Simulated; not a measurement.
ScF3:

```
Sc F
1.0
     4.01245    0.00000    0.00000
     0.00000    4.01245    0.00000
     0.00000    0.00000    4.01245
Sc F
1 3
Direct
  0.00000 0.00000 0.00000
  0.00000 0.00000 0.50000
  0.00000 0.50000 0.00000
  0.50000 0.00000 0.00000
```

* Program: an electronic-structure code
* Task: relaxation of cell and atoms
* Functional: revPBE
* Potentials or basis: built-in PAW
* Cutoff: 420 eV (not typed: the program's choice for these potentials)
* k mesh: 7 × 7 × 7
* Occupations: fermi-dirac, width 0.05 eV
* Spin: no spin polarisation

At the start: volume 16.15 Å³/atom.

**Question.** How do energy, volume and symmetry change on relaxing?

**Answer.** It ends after 8 steps and the volume is 17.18 Å³/atom (+6.4 %); space group Pm-3m (No. 221, to 0.05 Å).

Step by step:
| step | energy change (eV) | largest force (eV/Å) | volume (Å³) |
| --- | --- | --- | --- |
| 1 | 0.0000 | 0.0000 | 64.60 |
| 2 | -0.0534 | 0.0000 | 67.21 |
| 3 | -0.0562 | 0.0000 | 68.28 |
| 4 | -0.0560 | 0.0000 | 68.35 |
| 5 | -0.0724 | 0.0000 | 68.35 |
| 6 | -0.0720 | 0.0000 | 68.70 |
| 7 | -0.0719 | 0.0000 | 68.74 |
| 8 | -0.0729 | 0.0000 | 68.74 |

Final structure:
```
Sc F
1.0
     4.09639    0.00000    0.00000
     0.00000    4.09639    0.00000
     0.00000    0.00000    4.09639
Sc F
1 3
Cartesian
  0.0000 0.0000 0.0000
  0.0000 0.0000 2.0482
  0.0000 2.0482 0.0000
  2.0482 0.0000 0.0000
```

Caveat: the plane-wave basis is chosen anew once the cell has moved, so the energies of steps on either side of that aren't comparable; the pressure holds a Pulay correction of +0.5 GPa for the finite cutoff; the PAW data sets come from PBE, with cores solved anew for the run's functional, which leaves a small shift of forces and pressure.

The revPBE cell relaxation behind this (4 atoms in its input) took 7.9 s of wall time on 2 threads of Intel Xeon at 2.7 GHz, with a peak memory of 0.37 GiB. Command: `dft run input.yaml --threads 2 --pin off --max-ram 5632MiB --backend cpu --events-out ev --progress --plain --runs-dir out`. The host was shared with other jobs. The program was a development build.
